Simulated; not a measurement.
## BaCd: changes ranked by their effect on the pressure

```
CELL_PARAMETERS angstrom
4.25197 0.00000 0.00000
0.00000 4.25197 0.00000
0.00000 0.00000 4.25197
ATOMIC_POSITIONS crystal
Ba 0.00000 0.00000 0.00000
Cd 0.50000 0.50000 0.50000
```

Atoms are numbered in the order listed.

The cell is the one relaxed in the Materials Project (mp-527), not relaxed further here; entries there can be hypothetical.

Method: DFT, PBEsol, all-electron LAPW, scalar-relativistic.

Sampling and basis: a Γ-centred 9×9×9 k mesh, Fermi–Dirac smearing of 0.08 eV, basis error target 1 meV/atom, no spin polarisation.

Spin–orbit coupling is off unless a change turns it on.

In this reference run the pressure is -1.6 GPa (positive in compression). Each change below is made alone, on the same k mesh, with fractional coordinates held unless an atom is moved; x, y and z are the Cartesian axes.

Question: One change shifts the pressure by +1.6 GPa. Which?
A. functional lda
B. no relativity
C. functional pbe
D. volume scaled by 0.98
E. volume scaled by 1.02
F. functional r2scan

Answer: C. The others give: functional r2scan, +1.3 GPa; volume scaled by 1.02, -0.3 GPa; functional lda, -1.2 GPa; volume scaled by 0.98, +0.4 GPa; no relativity, +0.7 GPa.

Time and hardware: 7 timed runs behind this (inputs of 2 atoms) took 7.2 to 15 s of wall time each (median 9.6 s), on one thread (processor not recorded). Launch command of the longest: `dft run input.yaml --threads 1 --pin off --max-ram 2048MiB --backend cpu --events-out ev --progress --plain --runs-dir out`. The program was a development build.
